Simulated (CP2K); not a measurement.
## TaRu under changes of volume

One of the cells (15.794 Å³/atom); the others are scaled copies at fixed shape and fractional positions:

```
Ta Ru
1.0
     3.05300    0.00000    0.00000
     0.00000    3.05300    0.00000
     0.00000    0.00000    3.38900
Ta Ru
1 1
Direct
  0.50000 0.50000 0.50000
  0.00000 0.00000 0.00000
```

| Property | Result |
| --- | --- |
| Program | CP2K 2026.2 |
| Functional | PBE |
| Potentials or basis | POTENTIAL_UZH Ta GTH-PBE-q13, Ru GTH-PBE-q16; TZVP-MOLOPT-PBE-GTH basis |
| Density cutoff | 6123 eV |
| k mesh | 9 × 9 × 8 |
| Occupations | fermi-dirac, width 0.05 eV |
| Spin | no spin polarisation |

```tsv
volume (Å³/atom)	energy over the lowest point (meV/atom)	pressure (GPa)
14.846	69.64	21.5
15.162	34.17	14.6
15.478	11.58	8.4
15.794	0.57	2.9
16.110	0.00	-2.2
16.426	?	?
16.742	26.22	-10.8
```

Problem. What does the run at 16.426 Å³/atom give?

Solution. Energy over the lowest point 8.86 meV/atom; pressure -6.7 GPa.

Worked out: A Birch-Murnaghan fit of order 3 (a polynomial in V^(-2/3)) to the other rows has its minimum at 15.97 Å³/atom with B0 = V·E''(V) = 253 GPa and B' = 4.2 at fixed shape and positions, which overstates the stiffness. It gives 8.86 meV/atom at 16.426 Å³/atom, against the run's 8.86, and -dE/dV = -6.7 GPa, against -6.7.

Energies are extrapolated to zero smearing.

Caveats: the basis of atomic orbitals isn't converged, which shifts pressures, moduli and gaps.

Run times: 7 timed runs behind this (PBE single point; inputs of 2 atoms) needed 78 s to 1.9 min of wall time each (median 1.7 min), on one thread of Arm Neoverse V2. Launch command: `OMP_NUM_THREADS=1 cp2k.psmp -i taru_eos.inp -o taru_eos.out`. The hosts were shared with other jobs.
